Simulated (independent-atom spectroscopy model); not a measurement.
Model calculation of the refractive index n = 1 − δ + i β from Henke atomic scattering factors, independent atoms; the tables cover 30 eV to 30 keV.

The intended calculation: BaNi₂Ge₂, density 6.483 g/cm³, photon energy 929.7 eV.

Q: The run returned δ = 8.044e-05 and β = 5.262e-05. What was wrong with the input?

A: The density was typed ten times too small, and δ and β scale with it. The sound input gives δ = 8.044e-04 and β = 5.262e-04. The typed input was:

```yaml
formula: BaNi2Ge2
density: 0.6483   # g/cm3
photon_energy: 929.7   # eV
```
